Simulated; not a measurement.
Space group Immm (No. 71). a = 3.189 Å, b = 4.567 Å, c = 7.113 Å, α = 90.00°, β = 90.00°, γ = 90.00°
```csv
atom,site,symmetry,x,y,z
Ni,2a,mmm,0.0000,0.0000,0.0000
B,4h,m2m,0.5000,0.7016,0.0000
Mo,4j,mm2,0.0000,0.5000,0.8008
```

Equation of state of this NiB2Mo2 structure (not necessarily the ground state), with shape and atoms relaxed at each volume where symmetry leaves them free. It has no gap at any of these volumes. All numbers below come from DFT PBE, scalar-relativistic, plane waves, PAW.

Cutoff 420 eV; k points 14×14×14 on the computed 5-atom cell (Γ-centred); Gaussian smearing, width 0.10 eV; no spin polarisation.

| V (Å³/atom) | E − E(largest V) (meV/atom) | P (GPa) |
| --- | --- | --- |
| 9.740 | 7.61 | 20.98 |
| 10.050 | -21.78 | 9.63 |
| 10.361 | -30.86 | 0.01 |
| 10.672 | -22.71 | -8.15 |
| 10.983 | 0.00 | -15.04 |

Task: Fit a third-order Birch–Murnaghan equation to E(V).

Result: V0 = 10.36 Å³/atom, B0 = 295 GPa, B0' = 4.5.

Spin polarisation was left out, and a magnetic state may lie lower.

Wall times with 5 atoms in the input, where recorded: PBE fixed-volume relaxation (4 runs), 3.2 to 4.1 min each; PBE cell relaxation, 4.7 min. They ran on one thread (processor not recorded). Each time covers all that its run computed. The program was a development build.
